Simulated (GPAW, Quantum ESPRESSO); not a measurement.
**B K ELNES/XANES of BN (P6_3/mmc) from DFT**

Aim: the B K edge of BN (P6_3/mmc) by two routes, a Lanczos recursion (XSpectra) and a sum over empty bands (GPAW), to see which features are robust.

Program: Quantum ESPRESSO 7.5. Level of theory: core-hole supercells, plane-wave PAW LDA (first program; GPAW 26.7.0 follows as the second). Results are calculated unless marked as measured.

An experiment to compare with: “Outstanding Thermal Conductivity of Single Atomic Layer Isotope-Modified Boron Nitride” (2020, arxiv:2008.00443). The in-plane thermal conductivity of suspended one- to three-layer hexagonal boron nitride enriched in boron-10 or boron-11 was measured near room temperature by the optothermal Raman technique. Raman, X-ray absorption and electron diffraction were used to characterise the exfoliated sheets and their parent crystals. It reports B K-edge features by NEXAFS at 55 deg incidence on isotopically pure and natural BN, same position in all; the values are set beside the results at the end.

This is a report of a sequence of runs, with most program output left out.

The database entry behind the starting cell differs from later determinations by our own check (about 0.3 % short, minor phase), so it need not match the best structure at ambient conditions.

### 1. The structure

It takes space group P6_3/mmc (No. 194, hexagonal). Conventional cell: a = 2.498 Å, b = 2.498 Å, c = 6.636 Å, α = 90.00°, β = 90.00°, γ = 120.00°. N has 3 B at 1.44 Å nearest. Nearest to B lie 3 N at 1.44 Å. Farther neighbours and most contacts between anions are not listed.

As a file:

```cif
data_structure
_symmetry_space_group_name_H-M 'P 1'
_symmetry_Int_Tables_number 1
_cell_length_a 2.4982
_cell_length_b 2.4982
_cell_length_c 6.6357
_cell_angle_alpha 90.000
_cell_angle_beta 90.000
_cell_angle_gamma 120.000
_cell_volume 35.87
loop_
_atom_site_label
_atom_site_type_symbol
_atom_site_fract_x
_atom_site_fract_y
_atom_site_fract_z
_atom_site_occupancy
N1 N 0.66667 0.33333 0.25000 1
N2 N 0.33333 0.66667 0.75000 1
B3 B 0.66667 0.33333 0.75000 1
B4 B 0.33333 0.66667 0.25000 1
```

### 2. The field without a hole (Quantum ESPRESSO)

The ground state comes first: it tells whether the system has a gap, which decides how the excited electron is treated.

Contents of scf.in:

```
&control
   calculation='scf', prefix='x', pseudo_dir='../pp', outdir='tmp', tprnfor=.true.
/
&system
   ibrav=0, nat=4, ntyp=3, nbnd=12
   ecutwfc=57, ecutrho=370
   occupations='smearing', smearing='mv', degauss=0.015
/
&electrons
   conv_thr=4.0e-08, electron_maxstep=120
   mixing_beta=0.5
/
ATOMIC_SPECIES
N 1.0 N.lda-n-kjpaw.UPF
B3 1.0 B.lda-n-kjpaw.UPF
B 1.0 B.lda-n-kjpaw.UPF
CELL_PARAMETERS angstrom
  2.49824000 0.00000000 0.00000000
  -1.24912000 2.16353930 0.00000000
  0.00000000 0.00000000 6.63570000
ATOMIC_POSITIONS crystal
N    0.66666667 0.33333333 0.25000000
N    0.33333333 0.66666667 0.75000000
B3   0.66666667 0.33333333 0.75000000
B    0.33333333 0.66666667 0.25000000
K_POINTS automatic
12 12 4 0 0 0
```

Contents of N.lda-n-kjpaw.ld1.in:

```
&input
   title='N', zed=7., rel=1, iswitch=3, dft='PZ',
   config='[He] 2s2 2p3'
/
&inputp
   file_pseudopw='N.lda-n-kjpaw.UPF', author='',
   lpaw=.true.,
   pseudotype=3,
   lloc=-1,
   rcloc=1.2,
   which_augfun='PSQ',
   rmatch_augfun_nc=.true.,
   nlcc=.true.,
   new_core_ps=.true.,
   rcore=0.7,
   tm=.true.,
   lgipaw_reconstruction=.true., use_paw_as_gipaw=.true.
/
4
2S  1  0  2.00  0.00  1.00  1.30  0.0
2S  1  0  0.00  2.00  1.00  1.30  0.0
2P  2  1  3.00  0.00  0.90  1.35  0.0
2P  2  1  0.00  0.05  0.90  1.35  0.0
```

Contents of B.lda-n-kjpaw.ld1.in:

```
&input
   title='B', zed=5., rel=1, iswitch=3, dft='PZ',
   config='[He] 2s2 2p1'
/
&inputp
   file_pseudopw='B.lda-n-kjpaw.UPF', author='',
   lpaw=.true.,
   pseudotype=3,
   lloc=-1,
   rcloc=1.2,
   which_augfun='PSQ',
   rmatch_augfun_nc=.true.,
   nlcc=.true.,
   new_core_ps=.true.,
   rcore=0.9,
   tm=.true.,
   lgipaw_reconstruction=.true., use_paw_as_gipaw=.true.
/
4
2S  1  0  2.00  0.00  1.00  1.20  0.0
2S  1  0  0.00  3.00  1.00  1.20  0.0
2P  2  1  1.00  0.00  1.00  1.40  0.0
2P  2  1  0.00  1.50  1.00  1.40  0.0
```

Launch:

```bash
> OMP_NUM_THREADS=1 mpirun --oversubscribe --bind-to none -np 4 pw.x -nk 4 -in scf.in > scf.out
```

Wall time 9.2 s (4 MPI ranks of Intel Xeon Platinum 8375C at 2.90GHz (Ice Lake), shared host); peak memory 0.07 GiB; 36 s of CPU time.

Absorbing atoms carry a label of their own (element plus a letter or digit), as the spectrum program needs them as separate species.

The mesh shows a gap of 4.10 eV, so the hole is first treated in a charged cell, without the excited electron.

### 3. Spectrum without a core hole, B atom 3 (Quantum ESPRESSO)

Without a hole the spectrum is the empty density of states of the right symmetry on the absorber, weighted by matrix elements. It needs only the small cell and serves as the baseline.

The absorber has 3 N at 1.44 Å (trigonal planar, site symmetry -6m2).

Contents of xspectra.in:

```
&input_xspectra
   calculation='xanes_dipole', edge='K'
   prefix='x', outdir='tmp', xiabs=2, xe0=6.5363
   xonly_plot=.false., x_save_file='xanes.sav'
   xniter=3000, xcheck_conv=20, xerror=0.005
   xcoordcrys=.false., xepsilon(1)=1, xepsilon(2)=0, xepsilon(3)=0
/
&plot
   xnepoint=413, xemin=-10, xemax=45, terminator=.true., cut_occ_states=.true.
   xgamma=0.4
/
&pseudos
   filecore='../B.wfc'
/
&cut_occ
   cut_desmooth=0.1, cut_stepl=0.05, cut_stepu=0.05, cut_ierror=1e-5
/
10 10 4 0 0 0
```

Launch:

```bash
> OMP_NUM_THREADS=1 mpirun --oversubscribe --bind-to none -np 4 xspectra.x -nk 4 -in xspectra.in > xspectra.out
```

Run time: 55 s. Hardware: 4 MPI ranks; peak memory 0.08 GiB.

The B K spectrum, B atom 3, no core hole (energy from the lowest empty level; intensity scaled to a mean of 1 over the first 20 eV; the points at xe0, where the cut of filled states can leave a spike, are interpolated; polarised curves are means over the symmetry-equivalent atoms):

```csv
E (eV),isotropic,ε ⊥ c,ε ∥ c
-2.0,0.06,0.02,0.14
-1.0,0.11,0.02,0.30
0.0,0.47,0.02,1.35
1.0,1.09,0.03,3.21
2.0,0.76,0.04,2.19
3.0,0.61,0.06,1.71
4.0,0.37,0.09,0.93
5.0,0.48,0.18,1.08
6.0,0.62,0.50,0.86
7.0,1.30,1.36,1.17
8.0,1.62,1.73,1.40
9.0,1.14,1.06,1.32
10.0,0.92,0.91,0.93
11.0,1.48,1.53,1.39
12.0,1.11,0.94,1.44
13.0,1.12,1.33,0.72
14.0,1.18,1.33,0.87
15.0,1.00,1.18,0.63
16.0,1.39,1.74,0.68
17.0,1.40,1.80,0.60
18.0,0.80,0.90,0.62
19.0,0.65,0.68,0.57
20.0,0.58,0.64,0.48
21.0,0.88,1.05,0.54
22.0,1.41,1.83,0.57
23.0,2.32,3.16,0.66
24.0,1.69,2.29,0.51
25.0,1.58,2.07,0.58
26.0,1.08,1.36,0.54
27.0,0.62,0.67,0.53
28.0,0.52,0.34,0.87
29.0,0.63,0.37,1.14
30.0,0.50,0.28,0.94
31.0,0.73,0.32,1.54
32.0,0.69,0.35,1.39
```

Main maxima below 24 eV (height): 1.2 eV (1.12), 7.6 eV (1.75), 11.0 eV (1.49), 13.6 eV (1.47), 16.4 eV (1.59) and 23.2 eV (2.53). A K edge sees empty p states; at this planar three-fold site the curve for the electric vector normal to the plane peaks at 1.2 eV, where it is mainly π* that absorbs: that direction carries over 70 % of the weight there.

### 4. Another broadening

The final state's lifetime shortens with energy, so measured features broaden above the edge; the saved Lanczos coefficients are redrawn with a width that grows.

Contents of xspectra_plot.in:

```
&input_xspectra
   calculation='xanes_dipole', edge='K'
   prefix='x', outdir='tmp', xiabs=2, xe0=6.5363
   xonly_plot=.true., x_save_file='xanes.sav'
   xniter=3000, xcheck_conv=20, xerror=0.005
   xcoordcrys=.false., xepsilon(1)=1, xepsilon(2)=0, xepsilon(3)=0
/
&plot
   xnepoint=413, xemin=-10, xemax=45, terminator=.true., cut_occ_states=.true.
   gamma_mode='variable', gamma_energy(1)=4, gamma_energy(2)=25, gamma_value(1)=0.3, gamma_value(2)=2.5
/
&pseudos
   filecore='../B.wfc'
/
&cut_occ
   cut_desmooth=0.1, cut_stepl=0.05, cut_stepu=0.05, cut_ierror=1e-5
/
10 10 4 0 0 0
```

Launch:

```bash
> OMP_NUM_THREADS=1 xspectra.x -in xspectra_plot.in > xspectra_plot.out
```

The job ended after 9.8 s (1 MPI rank; peak memory 0.06 GiB).

With a Lorentzian half width 0.3 eV up to 4 eV, rising linearly to 2.5 eV at 25 eV (counted from xe0, 2.1 eV below the zero used here), the maxima are 1.2 eV (1.24), 7.7 eV (1.40), 11.0 eV (1.20), 16.0 eV (1.14) and 23.5 eV (1.29).

### 5. Supercell without a hole, the energy reference (Quantum ESPRESSO)

The photon energy needs a difference of total energies, so the cell and mesh of the coming hole run are first run without a hole.

Contents of scf.in:

```
&control
   calculation='scf', prefix='x', pseudo_dir='../pp', outdir='tmp', tprnfor=.true.
/
&system
   ibrav=0, nat=16, ntyp=2, nbnd=36
   ecutwfc=57, ecutrho=370
   occupations='fixed'
/
&electrons
   conv_thr=1.6e-07, electron_maxstep=120
   mixing_beta=0.5
/
ATOMIC_SPECIES
N 1.0 N.lda-n-kjpaw.UPF
B 1.0 B.lda-n-kjpaw.UPF
CELL_PARAMETERS angstrom
  4.99648000 0.00000000 0.00000000
  -2.49824000 4.32707861 0.00000000
  0.00000000 0.00000000 6.63570000
ATOMIC_POSITIONS crystal
N    0.33333333 0.16666667 0.25000000
N    0.33333333 0.66666667 0.25000000
N    0.83333333 0.16666667 0.25000000
N    0.83333333 0.66666667 0.25000000
N    0.16666667 0.33333333 0.75000000
N    0.16666667 0.83333333 0.75000000
N    0.66666667 0.33333333 0.75000000
N    0.66666667 0.83333333 0.75000000
B    0.33333333 0.16666667 0.75000000
B    0.33333333 0.66666667 0.75000000
B    0.83333333 0.16666667 0.75000000
B    0.83333333 0.66666667 0.75000000
B    0.16666667 0.33333333 0.25000000
B    0.16666667 0.83333333 0.25000000
B    0.66666667 0.33333333 0.25000000
B    0.66666667 0.83333333 0.25000000
K_POINTS automatic
4 4 3 0 0 0
```

Launch:

```bash
> OMP_NUM_THREADS=1 mpirun --oversubscribe --bind-to none -np 4 pw.x -nk 4 -in scf.in > scf.out
```

It took 25 s on 4 MPI ranks; peak memory 0.16 GiB.

Reference energy: -17221.710 eV with the cores included.

### 6. The atom with a core hole (Quantum ESPRESSO)

The final state has one core electron fewer, so a PAW data set is made for an atom with that hole.

Contents of B.lda-n-kjpaw-1sch.ld1.in:

```
&input
   title='B', zed=5., rel=1, iswitch=3, dft='PZ',
   config='1s1 2s2 2p1'
/
&inputp
   file_pseudopw='B.lda-n-kjpaw-1sch.UPF', author='',
   lpaw=.true.,
   pseudotype=3,
   lloc=-1,
   rcloc=1.2,
   which_augfun='PSQ',
   rmatch_augfun_nc=.true.,
   nlcc=.true.,
   new_core_ps=.true.,
   rcore=0.9,
   tm=.true.,
   zval=4,
   lgipaw_reconstruction=.true., use_paw_as_gipaw=.true.
/
4
2S  1  0  2.00  0.00  1.00  1.20  0.0
2S  1  0  0.00  3.00  1.00  1.20  0.0
2P  2  1  1.00  0.00  1.00  1.40  0.0
2P  2  1  0.00  1.50  1.00  1.40  0.0
```

Launch:

```bash
> ld1.x < B.lda-n-kjpaw-1sch.ld1.in > B.lda-n-kjpaw-1sch.ld1.out
```

It took 0.87 s on 1 MPI rank; peak memory 0.12 GiB.

### 7. Supercell with FCH, B atom 3 (Quantum ESPRESSO)

The holes are 5.0 Å apart. The excited electron is left out and a uniform background balances the charge.

scf.in: that of step 5 with these lines changed.

```diff
@@ -4,5 +4,6 @@
 &system
-   ibrav=0, nat=16, ntyp=2, nbnd=36
+   ibrav=0, nat=16, ntyp=3, nbnd=36
    ecutwfc=57, ecutrho=370
    occupations='fixed'
+   tot_charge=1
 /
@@ -14,2 +15,3 @@
 N 1.0 N.lda-n-kjpaw.UPF
+B0 1.0 B.lda-n-kjpaw-1sch.UPF
 B 1.0 B.lda-n-kjpaw.UPF
@@ -28,3 +30,3 @@
 N    0.66666667 0.83333333 0.75000000
-B    0.33333333 0.16666667 0.75000000
+B0   0.33333333 0.16666667 0.75000000
 B    0.33333333 0.66666667 0.75000000
```

Launch:

```bash
> OMP_NUM_THREADS=1 mpirun --oversubscribe --bind-to none -np 4 pw.x -nk 4 -in scf.in > scf.out
```

It took 20 s on 4 MPI ranks; peak memory 0.16 GiB.

Energy with the hole: -17035.471 eV, cores included.

### 8. Spectrum with FCH, B atom 3 (Quantum ESPRESSO)

The Lanczos recursion gives the spectrum without computing empty bands; each polarisation needs a run of its own on the full k mesh. xe0 is set between filled and empty states, and states below it are cut. The file of filecore holds the core orbital, taken from the hole-free data set.

xspectra.in: that of step 3 with these lines changed.

```diff
@@ -2,3 +2,3 @@
    calculation='xanes_dipole', edge='K'
-   prefix='x', outdir='tmp', xiabs=2, xe0=6.5363
+   prefix='x', outdir='tmp', xiabs=2, xe0=5.6309
    xonly_plot=.false., x_save_file='xanes.sav'
@@ -17,2 +17,2 @@
 /
-10 10 4 0 0 0
+5 5 4 0 0 0
```

xspectra_1.in, as its differences from xspectra.in of step 8:

```diff
@@ -5,3 +5,3 @@
    xniter=3000, xcheck_conv=20, xerror=0.005
-   xcoordcrys=.false., xepsilon(1)=1, xepsilon(2)=0, xepsilon(3)=0
+   xcoordcrys=.false., xepsilon(1)=0, xepsilon(2)=0, xepsilon(3)=1
 /
```

Launch:

```bash
> OMP_NUM_THREADS=1 mpirun --oversubscribe --bind-to none -np 4 xspectra.x -nk 4 -in xspectra.in > xspectra.out
```

Run time: 3 min. Hardware: 4 MPI ranks; peak memory 0.13 GiB.

The B K spectrum, B atom 3, full core hole (charged cell) (energy from the lowest empty level; intensity scaled to a mean of 1 over the first 20 eV; the points at xe0, where the cut of filled states can leave a spike, are interpolated; polarised curves are means over the symmetry-equivalent atoms):

| E (eV) | isotropic | ε ⊥ c | ε ∥ c |
| --- | --- | --- | --- |
| -2.0 | 0.09 | 0.02 | 0.22 |
| -1.5 | 0.12 | 0.02 | 0.32 |
| -1.0 | 0.20 | 0.03 | 0.53 |
| -0.5 | 0.45 | 0.03 | 1.30 |
| 0.0 | 0.92 | 0.03 | 2.68 |
| 0.5 | 2.09 | 0.04 | 6.19 |
| 1.0 | 2.33 | 0.05 | 6.90 |
| 1.5 | 0.91 | 0.05 | 2.63 |
| 2.0 | 0.40 | 0.06 | 1.07 |
| 2.5 | 0.26 | 0.08 | 0.63 |
| 3.0 | 0.26 | 0.10 | 0.60 |
| 3.5 | 0.35 | 0.13 | 0.79 |
| 4.0 | 0.40 | 0.19 | 0.83 |
| 4.5 | 0.38 | 0.30 | 0.53 |
| 5.0 | 0.53 | 0.54 | 0.52 |
| 5.5 | 0.90 | 1.12 | 0.46 |
| 6.0 | 1.45 | 2.00 | 0.37 |
| 6.5 | 1.74 | 2.45 | 0.33 |
| 7.0 | 2.19 | 3.06 | 0.44 |
| 7.5 | 1.66 | 2.26 | 0.45 |
| 8.0 | 1.37 | 1.79 | 0.52 |
| 8.5 | 1.75 | 2.20 | 0.84 |
| 9.0 | 2.12 | 2.69 | 0.97 |
| 9.5 | 1.73 | 2.08 | 1.02 |
| 10.0 | 1.13 | 1.27 | 0.86 |
| 10.5 | 0.99 | 1.15 | 0.67 |
| 11.0 | 1.11 | 1.39 | 0.55 |
| 11.5 | 0.92 | 1.12 | 0.52 |
| 12.0 | 0.85 | 0.92 | 0.69 |
| 12.5 | 0.85 | 0.98 | 0.61 |
| 13.0 | 0.97 | 1.13 | 0.64 |
| 13.5 | 0.97 | 1.18 | 0.56 |
| 14.0 | 0.79 | 0.91 | 0.54 |
| 14.5 | 0.81 | 0.90 | 0.63 |
| 15.0 | 0.81 | 0.96 | 0.51 |
| 15.5 | 0.97 | 1.23 | 0.43 |
| 16.0 | 1.19 | 1.57 | 0.42 |
| 16.5 | 0.93 | 1.15 | 0.48 |
| 17.0 | 0.84 | 0.99 | 0.55 |
| 17.5 | 0.74 | 0.89 | 0.45 |
| 18.0 | 0.51 | 0.59 | 0.35 |
| 18.5 | 0.38 | 0.40 | 0.34 |
| 19.0 | 0.36 | 0.35 | 0.39 |
| 19.5 | 0.40 | 0.37 | 0.45 |
| 20.0 | 0.43 | 0.42 | 0.45 |
| 20.5 | 0.58 | 0.58 | 0.58 |
| 21.0 | 0.77 | 0.94 | 0.45 |
| 21.5 | 0.95 | 1.23 | 0.39 |
| 22.0 | 1.05 | 1.40 | 0.37 |
| 22.5 | 1.27 | 1.71 | 0.37 |
| 23.0 | 1.37 | 1.85 | 0.41 |
| 23.5 | 1.13 | 1.51 | 0.36 |
| 24.0 | 0.89 | 1.14 | 0.39 |
| 24.5 | 0.72 | 0.81 | 0.54 |
| 25.0 | 0.67 | 0.61 | 0.79 |
| 25.5 | 0.49 | 0.41 | 0.64 |
| 26.0 | 0.37 | 0.33 | 0.45 |
| 26.5 | 0.37 | 0.36 | 0.39 |
| 27.0 | 0.38 | 0.38 | 0.37 |
| 27.5 | 0.36 | 0.34 | 0.41 |
| 28.0 | 0.31 | 0.21 | 0.52 |
| 28.5 | 0.29 | 0.16 | 0.54 |
| 29.0 | 0.28 | 0.15 | 0.54 |
| 29.5 | 0.30 | 0.14 | 0.64 |
| 30.0 | 0.34 | 0.12 | 0.79 |
| 30.5 | 0.32 | 0.10 | 0.75 |
| 31.0 | 0.33 | 0.11 | 0.76 |
| 31.5 | 0.38 | 0.13 | 0.88 |
| 32.0 | 0.35 | 0.13 | 0.78 |

Main maxima below 24 eV (height): 0.9 eV (2.52), 7.0 eV (2.21), 8.9 eV (2.13), 10.9 eV (1.11), 16.0 eV (1.20) and 22.9 eV (1.38). A K edge sees empty p states; at this planar three-fold site the curve for the electric vector normal to the plane peaks at 0.9 eV, where it is mainly π* that absorbs: that direction carries over 70 % of the weight there.

The hole costs E(hole) − E(ground) = 186.24 eV, and the lowest empty level of the hole cell lies at 5.96 eV, which puts the zero at 192.20 eV. One term is added: -5.56 eV, since the hole is spin-paired here and a spin-polarised one costs that much less in the free atom (computed apart). The photon energy is then 186.64 eV. The functional and the charged cell's background leave an error in such absolute values: in the free atom LDA prices this hole 2.2 eV below PBE (computed apart), and PBE is itself good to a few eV.

### 9. Another broadening

xspectra_plot.in: that of step 4 with these lines changed.

```diff
@@ -2,3 +2,3 @@
    calculation='xanes_dipole', edge='K'
-   prefix='x', outdir='tmp', xiabs=2, xe0=6.5363
+   prefix='x', outdir='tmp', xiabs=2, xe0=5.6309
    xonly_plot=.true., x_save_file='xanes.sav'
@@ -17,2 +17,2 @@
 /
-10 10 4 0 0 0
+5 5 4 0 0 0
```

Launch:

```bash
> OMP_NUM_THREADS=1 xspectra.x -in xspectra_plot.in > xspectra_plot.out
```

Elapsed: 3.4 s, on 1 MPI rank; peak memory 0.04 GiB.

With a Lorentzian half width 0.3 eV up to 4 eV, rising linearly to 2.5 eV at 25 eV (counted from xe0, 0.3 eV below the zero used here), the maxima are 0.9 eV (3.02), 7.0 eV (1.85), 8.9 eV (1.68) and 22.5 eV (0.80).

### 10. Supercell with XCH, B atom 3 (Quantum ESPRESSO)

The holes are 5.0 Å apart. The excited electron is kept in the cell, where it fills the lowest empty states and screens the hole.

Changed against the first core-hole run: core hole to XCH.

scf.in: that of step 7 with these lines changed.

```diff
@@ -4,6 +4,5 @@
 &system
-   ibrav=0, nat=16, ntyp=3, nbnd=36
+   ibrav=0, nat=16, ntyp=3, nbnd=40
    ecutwfc=57, ecutrho=370
-   occupations='fixed'
-   tot_charge=1
+   occupations='smearing', smearing='gaussian', degauss=0.003
 /
```

Launch:

```bash
> OMP_NUM_THREADS=1 mpirun --oversubscribe --bind-to none -np 4 pw.x -nk 4 -in scf.in > scf.out
```

Elapsed: 11 s, on 4 MPI ranks; peak memory 0.16 GiB; 44 s of CPU time.

Energy with the hole: -17028.336 eV, cores included.

### 11. Excitation energy, B atom 3 (Quantum ESPRESSO)

With the excited electron kept in the cell the system stays neutral, and the energy difference is an excitation energy by itself. In a small cell that electron takes up a good share of the lowest empty band, or all of one, which shifts the value from the true onset.

The total-energy difference is 193.37 eV. With the free-atom term of -5.56 eV for this edge, the photon energy is 187.81 eV.

### 12. Ground state of the crystal (GPAW)

The second program starts from its own ground state, on the same cell and functional.

Contents of scf.py:

```python
import numpy as np
from ase import Atoms
from ase.parallel import parprint, paropen
from gpaw import GPAW, PW, FermiDirac, Mixer, MixerDif, setup_paths
from gpaw.test import gen
setup_paths.insert(0, '.')
gen('B', name='nch1s', xcname='LDA', corehole=(1, 0, 0), write_xml=True)
from gpaw.mpi import world
world.barrier()

atoms = Atoms('N2B2',
    cell=[[2.49824, 0, 0],
     [-1.24912, 2.1635393, 0],
     [0, 0, 6.6357]],
    scaled_positions=[[0.66666667, 0.33333333, 0.25],
     [0.33333333, 0.66666667, 0.75],
     [0.66666667, 0.33333333, 0.75],
     [0.33333333, 0.66666667, 0.25]],
    pbc=True)
atoms.calc = calc = GPAW(legacy_gpaw=True, mode=PW(500, force_complex_dtype=True), xc='LDA', setups={2: 'nch1s'},
    kpts={'size': (11, 11, 4), 'gamma': True}, occupations=FermiDirac(0.05),
    charge=0, mixer=Mixer(0.1, 5, 50), maxiter=150,
    convergence={'density': 0.0001, 'eigenstates': 1e-6}, txt='scf.txt')
energy = atoms.get_potential_energy() + calc.get_reference_energy()
ef = calc.get_fermi_level()
out = dict(energy=energy, fermi=ef, forces=atoms.get_forces().tolist())
parprint(f'all-electron energy {energy:.4f} eV, Fermi level {ef:.4f} eV')
ev = np.array([[calc.get_eigenvalues(k, s) for k in range(len(calc.get_ibz_k_points()))] for s in range(calc.get_number_of_spins())])
out['homo'], out['lumo'], out['counts'] = ev[ev < ef].max(), ev[ev > ef].min(), sorted(set((ev < ef).sum((0, 2)).tolist()))
out['filled'] = (ev[:, 0] < ef).sum(1).tolist()
import json
with paropen('out.json', 'w') as f:
    json.dump(out, f)
```

Launch:

```bash
> OMP_NUM_THREADS=1 mpirun -n 4 gpaw python scf.py
```

The mesh shows a gap of 4.13 eV, so the hole is first treated in a charged cell, without the excited electron.

(Part 1 of 3 ends here.)

[Logs are printed without paths, hosts, clocks, repeated set-up lines and the standing remarks that a program may print on its own settings, such as how far it seeks lower states.]

[Hosts, paths, dates, database ids (printed as entryN), source tags and the programs' standing remarks are cut or masked in the printed files.]

[Lists of maxima count a maximum above −3 eV only where it reaches 4 % of the highest in the window and stands out from its surroundings by 2 % of it (1.5 % where it reaches 55 %); shoulders and weaker maxima are passed over, and of the rest the first, up to two pre-edge ones and the few strongest are named.]
